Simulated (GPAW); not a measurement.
Input of a GPAW 26.7.0 run:

run.py

```python
from ase.dft.bandgap import bandgap
from ase.io import read, write
from ase.units import GPa
from gpaw import GPAW, PW

atoms = read('MgO2.xyz')

calc = GPAW(mode=PW(800),
            xc='PBE',
            kpts={'size': (6, 6, 6), 'gamma': True},
            occupations={'name': 'fermi-dirac', 'width': 0.05},
            nbands=71,
            convergence={'density': 1e-05, 'energy': 1e-05},
            maxiter=150,
            txt='gpaw.txt')
atoms.calc = calc
energy = atoms.get_potential_energy()
forces = atoms.get_forces()
stress = atoms.get_stress()
calc.write('gs.gpw')
write('result.traj', atoms)
print(f'Energy: {energy:.6f} eV')
print('Forces (eV/A):')
print(forces.round(4))
print('Stress (GPa):', (stress / GPa).round(3))
print('Fermi level:', round(calc.get_fermi_level(), 4), 'eV')
print(f'Gap: {bandgap(calc)[0]:.4f} eV, direct: {bandgap(calc, direct=True)[0]:.4f} eV')
```

MgO2.xyz

```xyz
12
Lattice="4.8286124700 0.0000000000 0.0000000000 0.0000000000 4.8286124700 0.0000000000 0.0000000000 0.0000000000 4.8286124700" Properties=species:S:1:pos:R:3 pbc="T T T"
Mg    -0.0221681598     -0.0439548593     -0.0429167076
Mg     2.4026113356     -0.0456400451      2.4105109456
Mg     2.4009599501      2.3777246669     -0.0170884595
Mg     0.0225641061      2.4313995231      2.4016745848
O      2.8647385207      4.3585518747      0.3944445241
O      4.3668184592      0.4271680308      2.8352936418
O      0.4399010819      2.8367615400      4.4186004993
O      2.0538599713      1.9843086373      1.9239702959
O      2.8321067576      2.8729809621      2.8869501380
O      4.3859445932      2.0452312409      0.4739766001
O      0.4403115139      4.3573930077      2.0186545578
O      1.9933816002      0.4084330144      4.3776104081
```

Potentials or basis: GPAW PAW data sets (gpaw-data 1.2.1), pw.

Run with:

```bash
$ OMP_NUM_THREADS=1 python run.py
```

**Question.** Estimate the largest force.

**Answer.** 1.097 eV/Å.

**Question.** Estimate the band gap on the k mesh.

**Answer.** 3.67 eV, indirect (least direct gap 3.77 eV).

**Question.** What does it give for the pressure?

**Answer.** 5.9 GPa.

Stress tensor (GPa, compression positive):
```
 5.52  1.21 -0.25
 1.21  5.98 -1.75
-0.25 -1.75  6.07
```

A k mesh can miss the band edges.

Time and hardware: the PBE single point behind this (12 atoms in its input) took 24 min of wall time on one thread of Arm Neoverse N1. The host was shared with other jobs, which can slow a run.
